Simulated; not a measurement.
# TaC (Fm-3m), generalised stacking fault

Computed with DFT PBE, scalar-relativistic, plane waves, PAW. Settings: plane waves to 420 eV, k-mesh 21×21×4 (Γ-centred), Gaussian smearing 0.15 eV. Spin–orbit coupling is left out, which can shift energies with elements as heavy as these. No spin polarisation. Energies are free energies at this smearing, counted from the undisturbed cell; pressure is positive in compression.

The starting cell (relaxed at this level; with this scan's settings it stands at 0.1 GPa):

```
Ta C
1.0
     2.23763   -2.23763    0.00000
     2.23763    0.00000   -2.23763
     8.95052    8.95052    8.95052
Ta C
6 6
Direct
  0.00000 0.00000 0.37500
  0.33333 0.33333 0.20833
  0.66667 0.66667 0.54167
  0.00000 0.00000 0.87500
  0.33333 0.33333 0.70833
  0.66667 0.66667 0.04167
  0.66667 0.66667 0.29167
  0.00000 0.00000 0.12500
  0.33333 0.33333 0.45833
  0.66667 0.66667 0.79167
  0.00000 0.00000 0.62500
  0.33333 0.33333 0.95833
```

The cut lies on the cell's a–b face, a (1 1 1) plane (indices in the standard cell, whose axes needn't be the Cartesian ones shown) of area 8.67 Å², between layers 1.29 Å apart. Vector c is tilted by f times 1·a + 1·b (length 5.481 Å) with the atoms' Cartesian places fixed: one unrelaxed fault a cell. The cell is metallic on the mesh throughout.

Task: Over the sampled range (0.0000 to 0.6667), is the undisturbed cell the lowest point?

Result: Yes, every other sampled point lies higher.

The scan:

| f | γ (mJ/m²) |
| --- | --- |
| 0.0000 | 0 |
| 0.1667 | 2641 |
| 0.3333 | 1729 |
| 0.5000 | 10185 |
| 0.6667 | 30419 |

Cost: 5 runs of about 12 core-minutes in all, on Intel Xeon Platinum 8581C (Emerald Rapids) (shared hosts).